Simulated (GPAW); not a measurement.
Runs of GPAW 26.7.0 on NiO. Symmetry: Fm-3m, No. 225, cubic system. Conventional cell: a = 4.172 Å, b = 4.172 Å, c = 4.172 Å, α = 90.00°, β = 90.00°, γ = 90.00°. Ni (site symmetry m-3m) is surrounded by 6 O at 2.09 Å. O (site symmetry m-3m) has 6 Ni at 2.09 Å as nearest neighbours. 

| task | level | potentials or basis | cell | k mesh | optimizer | fmax | max steps | target pressure | convergence | gap on the mesh (eV) | pressure (GPa) | moment (μB) | relaxed volume (Å³/atom) |
| --- | --- | --- | --- | --- | --- | --- | --- | --- | --- | --- | --- | --- | --- |
| relaxation of cell and atoms | revPBE | the program's PAW data sets (release 1.2.1) made for this functional, pw | relaxed to 20 GPa | 11 × 11 × 11 | LBFGS | 0.05 eV/Å | 40 | 20 GPa | density=1e-05 forces=0.0001 | none | 20.0 | 1.73 | - |
| band structure | BLYP | PAW data sets generated in the run's folder for this functional, pw | as given | 11 × 11 × 11 | - | - | - | - | - | - | 15.9 | 1.64 | - |
| band structure | PBEsol | PAW data sets generated in the run's folder for this functional, pw | as given | 8 × 8 × 8 | - | - | - | - | - | - | (d) | 1.08 | - |
| relaxation of cell and atoms | RPBE | the program's PAW data sets (release 1.2.1) made for this functional, pw | relaxed | 11 × 11 × 11 | FIRE | 0.05 eV/Å | 100 | - | density=1e-05 forces=0.0001 | none | -0.5 | 1.94 | 9.96 |
| relaxation of cell and atoms | LDA | the program's PAW data sets (release 1.2.1) made for this functional, pw | relaxed | 11 × 11 × 11 | FIRE | 0.02 eV/Å | 40 | - | density=1e-05 forces=0.0001 | none | -0.2 | 0.30 | 8.43 |
| band structure | TPSS | GPAW PAW data sets (gpaw-data 1.2.1), pw | as given | 8 × 8 × 8 | - | - | - | - | - | - | 8.2 | 1.94 | - |
| band structure | LDA | the program's PAW data sets (release 1.2.1) made for this functional, pw | as given | 11 × 11 × 11 | - | - | - | - | - | - | -16.4 | 0.29 | - |
| band structure | RPBE | the program's PAW data sets (release 1.2.1) made for this functional, pw | as given | 11 × 11 × 11 | - | - | - | - | - | - | (c) | (b) | - |
| relaxation of cell and atoms | BLYP | PAW data sets generated in the run's folder for this functional, pw | relaxed to -2 GPa | 11 × 11 × 11 | BFGS | 0.05 eV/Å | 40 | -2 GPa | density=1e-05 forces=0.0001 | none | -1.6 | (a) | - |
| band structure | revPBE | the program's PAW data sets (release 1.2.1) made for this functional, pw | as given | 11 × 11 × 11 | - | - | - | - | - | - | 15.4 | 1.79 | - |

Alike in all rows: spin collinear, ferromagnetic start; cutoff (eV) 800; smearing fermi-dirac 0.05 eV.

Q: Estimate the missing entries.

A: (a) 1.88; (b) 1.81; (c) 17.5; (d) -5.5.

Caveats: the stock nickel data set gives pressures a few GPa off other programs; semilocal functionals often make such compounds metallic where correlation or magnetic order opens a gap, which also shifts bond lengths; a cell with one magnetic atom can't hold antiferromagnetic order, which such compounds often take (some runs); each step starts from the last one's moments, so a moment once lost doesn't come back (some runs); the real-space grid changes only in steps as the cell moves (some runs); so large a pressure means that the cell lies far from this level's equilibrium, or that cutoff or potentials fall short (some runs); the PAW data sets were made with another functional, which shifts forces and pressure a little (some runs).

A gap of «none» marks a metal or a gap under the smearing width.

Runs at the PBE level aren't shown here.

Cost: 10 timed runs behind this (inputs of 2 atoms) needed 58 s to 12 min of wall time each (median 1.8 min), on one thread of Arm Neoverse V1. For example: PBEsol band structure, 58 s; BLYP band structure, 92 s; RPBE band structure, 92 s; BLYP cell relaxation, 2.2 min; TPSS band structure, 3 min; LDA cell relaxation, 12 min. The times give a sense of scale, and aren't a controlled comparison. The hosts were shared with other jobs, which can slow a run.
